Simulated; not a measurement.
**Straining AlCu$_{3}$**

Level of theory: DFT PBE, scalar-relativistic, plane waves, PAW. Settings: 420 eV cutoff, 16×16×16 k-mesh, Gaussian smearing of 0.10 eV, no spin polarisation.

Starting point, cell and atoms relaxed:

```
Al Cu
1.0
     0.00000    2.92719    2.92719
     2.92719    0.00000    2.92719
     2.92719    2.92719    0.00000
Al Cu
1 3
Cartesian
  0.0000 0.0000 0.0000
  2.9272 2.9272 2.9272
  1.4636 1.4636 1.4636
  4.3908 4.3908 4.3908
```

Deformation: uniaxial strain along c, with the lengths of a and b and the atoms relaxed and the angles held, all within the symmetry that the strain leaves. Energies are extrapolated to zero smearing. Stress is positive in compression, on the Cartesian axes of the cell above.

```csv
strain (%),ΔE (meV/atom),a (Å),b (Å),c (Å),σxx (GPa),σyy (GPa),σzz (GPa),σyz (GPa),σxz (GPa),σxy (GPa)
-3.0,?,?,?,4.015,?,?,?,?,?,?
-1.5,?,?,?,4.078,?,?,?,?,?,?
+0.0,0.0,4.140,4.140,4.140,0.01,0.01,0.01,0.00,0.00,0.00
+1.5,1.6,4.144,4.144,4.202,-0.96,-0.96,-0.93,-0.01,-0.01,-1.88
```

**Question.** Fill in the row at -3.0 %.

**Answer.** ΔE 7.0 meV/atom; a 4.137 Å; b 4.137 Å; σxx 2.02 GPa; σyy 2.02 GPa; σzz 2.09 GPa; σyz -0.07 GPa; σxz -0.07 GPa; σxy 4.04 GPa.

**Question.** Fill in the row at -1.5 %.

**Answer.** ΔE 1.7 meV/atom; a 4.137 Å; b 4.137 Å; σxx 0.98 GPa; σyy 0.98 GPa; σzz 1.00 GPa; σyz -0.02 GPa; σxz -0.02 GPa; σxy 1.97 GPa.

Cost: 4 runs of about 20 core-minutes in all, on Arm Neoverse V1 (shared hosts).